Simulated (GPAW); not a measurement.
Runs of GPAW 26.7.0 on TiPd. It takes space group Pm-3m (No. 221, cubic). The conventional cell has a = 3.180 Å, b = 3.180 Å, c = 3.180 Å, α = 90.00°, β = 90.00°, γ = 90.00°. Pd (site symmetry m-3m) is surrounded by 8 Ti at 2.75 Å. Around Ti (site symmetry m-3m) lie 8 Pd at 2.75 Å. 

```tsv
task	level	potentials or basis	spin	band path	band points	spin axis theta (degrees)	spin axis phi (degrees)	pressure (GPa)	V0 of scaled cells (Å³/atom)	B0 (GPa)
band structure	r4SCAN	GPAW PAW data sets (gpaw-data 1.2.1), pw	SOC, no magnetisation	GXMGRX,MR	80	0	0	-4.4	-	-
band structure	rSCAN	GPAW PAW data sets (gpaw-data 1.2.1), pw	SOC, no magnetisation	GXMGRX,MR	100	90	45	-3.8	-	-
equation of state	RPBE	the program's PAW data sets (release 1.2.1) made for this functional, pw	off	-	-	-	-	-	(b)	(a)
equation of state	AM05	PAW data sets generated in the run's folder for this functional, pw	off	-	-	-	-	-	15.39	172
```

Alike in all rows: cell as given; k mesh 7 × 7 × 7; cutoff (eV) 600; smearing fermi-dirac 0.05 eV.

Q: Fill in the values left out.

A: (a) 140; (b) 16.46.

Caveats: spin-orbit coupling was added after a scalar SCF, so levels and gaps hold it while energy, forces, pressure and moments don't (some runs); the PAW data sets were made with another functional, which shifts forces and pressure a little (some runs).

Runs at the PBE level aren't shown here.

Wall times with 2 atoms in the input: RPBE equation of state, 80 s; AM05 equation of state, 85 s; r4SCAN band structure, 93 s; rSCAN band structure, 96 s. They ran on one thread of Arm Neoverse V2. Each time covers all that its run computed. The hosts were shared with other jobs, which can slow a run.
